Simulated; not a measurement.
## ScIn (P4/mmm): spiral energies by the generalised Bloch theorem

```
CELL_PARAMETERS angstrom
3.19494 0.00000 0.00000
0.00000 3.19494 0.00000
0.00000 0.00000 4.37974
ATOMIC_POSITIONS crystal
Sc 0.00000 0.00000 0.00000
In 0.50000 0.50000 0.50000
```

The geometry is a structure from the Materials Project, held fixed and not relaxed.

Common settings: PBE, 9×9×12 k mesh, Fermi–Dirac smearing of 0.05 eV. PAW means the program on its default frozen-core files; LAPW is all-electron LAPW. Site moments are integrated in spheres about the atoms, whose radii differ between the methods. Start moments of the first PAW run (μB): Sc1 0.3.

Flat spirals without spin–orbit coupling: moments start in the xy plane and turn about z by q·R from cell to cell, and their directions inside a cell are free. q runs from Γ to Z = (0.000, 0.000, 0.500) in reciprocal cell vectors. Energies count from each method's run at q = 0. Each q is a vector of the k mesh, and the mesh is shifted by q/2 where needed, so that both spin components are sampled on the same points as at q = 0. In the program a GGA is taken by the program's default for non-collinear spins.

```json
{"fraction of Γ–Z": "0.000", "q (1/Å)": "0.000", "ΔF PAW (meV/cell)": "0.0", "ΔF LAPW (meV/cell)": "0.0", "largest moment, PAW (μB)": "0.33"}
{"fraction of Γ–Z": "0.167", "q (1/Å)": "0.120", "ΔF PAW (meV/cell)": "-0.1", "ΔF LAPW (meV/cell)": "–", "largest moment, PAW (μB)": "0.33"}
{"fraction of Γ–Z": "0.333", "q (1/Å)": "0.239", "ΔF PAW (meV/cell)": "?", "ΔF LAPW (meV/cell)": "–", "largest moment, PAW (μB)": "0.33"}
{"fraction of Γ–Z": "0.500", "q (1/Å)": "0.359", "ΔF PAW (meV/cell)": "-1.3", "ΔF LAPW (meV/cell)": "-1.3", "largest moment, PAW (μB)": "0.33"}
{"fraction of Γ–Z": "0.667", "q (1/Å)": "0.478", "ΔF PAW (meV/cell)": "?", "ΔF LAPW (meV/cell)": "–", "largest moment, PAW (μB)": "0.34"}
{"fraction of Γ–Z": "0.833", "q (1/Å)": "0.598", "ΔF PAW (meV/cell)": "-2.3", "ΔF LAPW (meV/cell)": "-2.4", "largest moment, PAW (μB)": "0.34"}
{"fraction of Γ–Z": "1.000", "q (1/Å)": "0.717", "ΔF PAW (meV/cell)": "-2.4", "ΔF LAPW (meV/cell)": "–", "largest moment, PAW (μB)": "0.34"}
```

Task: Fill in "ΔF PAW (meV/cell)" for the row "0.667".

Result: -2.0.

Task: Fill in "ΔF PAW (meV/cell)" for the row "0.333".

Result: -0.7.

The lowest point lies at 1.000 of the way, 2.4 meV/cell under q = 0, so the antiferromagnetic state at the zone boundary wins along this line.

Task: A further pair of PAW runs: cone of 30 degrees at 0.667 of the way from Γ to Z (directions held, energy taken at the target), against the same at q = 0. What is the energy difference?

Result: -0.5 meV/cell, with a largest moment of 0.33 μB.

The runs typed with the search for lower states off end where their start leads. The magnetic state is the one that this cell and start allow. It needn't be the compound's measured order, which may need a larger cell or be absent.

Run times: 12 timed runs behind this (inputs of 2 atoms) took 29 s to 5.1 min of wall time each (median 34 s), on 2 threads of Arm Neoverse V1. Launch command: `dft run input.yaml --threads 2 --pin off --max-ram 5120MiB --backend cpu --events-out ev --progress --plain --runs-dir out`. The hosts were shared, and the program was a development build.
